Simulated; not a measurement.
# NbN: the change of largest V_zz with volume scale

Results calculated with an electronic-structure code, not measured. Periodic Kohn-Sham DFT of a crystal at fixed atoms, scaled to volume_scale times the given cell; pressure positive in compression, energy less spherical unpolarised free atoms, largest_vzz the field gradient of largest size among the nuclei.

The cell before it is scaled or strained (space group P6_3/mmc, No. 194):
```
cell vectors (Å)
   2.9670     0.0000     0.0000
  -1.4835     2.5695     0.0000
   0.0000     0.0000     5.5380
atoms (fractions of the cell vectors)
Nb  0.33333  0.66667  0.25000
Nb  0.66667  0.33333  0.75000
N   0.00000  0.00000  0.00000
N   0.00000  0.00000  0.50000
```

Settings of every row: method all-electron PAW; functional PBEsol; relativity scalar; k mesh 14x14x7; filling fermi-dirac; smearing width 0.05 eV; nucleus gaussian.

Atom start moment: 0 on all atoms.

Limits: field gradient without spin-orbit coupling on heavy atoms; no gap: field gradients move with the k mesh.

| row | volume scale | V (Å³/atom) | largest V_zz (1e21 V/m^2) | pressure (GPa) |
| --- | --- | --- | --- | --- |
| 1 | 0.94 | 9.922 | 3.685 | 19.298 |
| 2 | 0.96 | 10.133 | 3.807 | 10.781 |
| 3 | 0.98 | 10.344 | 3.917 | 3.136 |
| 4 | 0.99 | 10.449 | 3.967 | -0.389 |
| 5 | 1 | 10.555 | 4.013 | -3.728 |
| 6 | 1.01 | 10.661 | ? | ? |
| 7 | 1.02 | 10.766 | 4.099 | -9.889 |
| 8 | 1.04 | 10.977 | 4.175 | -15.417 |
| 9 | 1.06 | 11.188 | 4.241 | -20.376 |

Question: what largest V_zz should row 6 give?

Worked fit of largest V_zz. Take t = volume scale − 1. The shown rows have t = -0.06, -0.04, -0.02, -0.01, 0, 0.02, 0.04, 0.06. Least squares give largest V_zz = 4.0137 + 4.617 × t − 14.09 × t² 1e21 V/m^2; a straight line predicts inner rows, each left out in turn, worse (root mean square 0.016 against 0.0013 1e21 V/m^2). The rows lie off it by -0.001, 0.001, 0.001, 0.001, -0.001, -0.001, -0.001, 0.001. The withheld row has t = 0.01, so the fit gives 4.0137 + 4.617 × (0.01) − 14.09 × (0.01)² = 4.058 1e21 V/m^2.

The calculation gave 4.058 1e21 V/m^2. The fit meets it to the printed digit.

The other values of row 6: pressure -6.892 GPa.

Run times: 9 timed runs behind this (inputs of 4 atoms) took 8.8 to 14 s of wall time each (median 9.1 s), on one thread of AMD EPYC 9R45 (Zen 5). Launch command: `dft run input.yaml --threads 1 --pin off --max-ram 6144MiB --backend cpu --events-out ev --progress --plain --runs-dir out`. The hosts were shared with other jobs. The program was a development build.
